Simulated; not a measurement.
## WN2: do energies and stresses tell the same story?

Level of theory: DFT PBE, scalar-relativistic, plane waves, PAW.

Cutoff 420 eV; k points 12×12×4 on the computed 6-atom cell (Γ-centred); Gaussian smearing, width 0.02 eV; no spin polarisation.

Relaxed cell: P6_3/mmc, a = 2.931 Å, b = 2.931 Å, c = 7.786 Å, α = 90.00°, β = 90.00°, γ = 120.00°, 6 atoms in the primitive cell. Whether it is the stable form of this composition wasn't checked.

Energies at zero smearing and pressures from the stress tensor, at volumes with shape and atoms relaxed:
| V (Å³/atom) | E − E(first) (meV/atom) | P (GPa) |
| --- | --- | --- |
| 8.496 | 0.00 | 57.65 |
| 8.786 | -87.48 | 39.62 |
| 9.075 | -144.86 | 24.26 |
| 9.365 | -176.56 | 11.14 |
| 9.655 | -186.42 | 0.00 |
| 9.944 | -177.59 | -9.51 |
| 10.234 | -152.86 | -17.62 |
| 10.620 | -99.23 | -26.56 |

Check P = −dE/dV between neighbouring volumes, and get the bulk modulus from the pressures alone.

With 1 eV/Å³ = 160.2 GPa:
```
middle V (Å³/atom)  −ΔE/ΔV (GPa) mean P (GPa)
             8.641        48.393        48.638
             8.930        31.737        31.944
             9.220        17.539        17.702
             9.510         5.453         5.571
             9.799        -4.883        -4.756
            10.089       -13.681       -13.565
            10.427       -22.249       -22.088
```

The two differ by 0.25 GPa at most. The mean of two end pressures misses the average over a step by about ΔV² P″/12, up to 0.24 GPa here; with that taken off 0.03 GPa remains, from the finite cutoff, the mesh or the relaxation's tolerance. Around V = 9.655 Å³/atom, the two neighbours give B = −V ΔP/ΔV = 9.655 × 20.65 / 0.579 = 344.2 GPa, against B0 = 342.7 GPa from the Birch–Murnaghan fit of the energies.

Spin–orbit coupling is left out, which can shift energies with elements as heavy as these.

Wall time of the runs with 6 atoms in the input, where recorded: PBE cell relaxation, 14 s on 4 threads of Arm Neoverse V1; PBE fixed-volume relaxation (7 runs), 36 to 61 s each on one thread of Intel Xeon Platinum 8259CL (Skylake/Cascade Lake); PBE single point, 2.3 min on one thread of Intel Xeon Platinum 8259CL (Skylake/Cascade Lake). The times give a sense of scale, and aren't a controlled comparison. The hosts were shared with other jobs. The program was a development build.
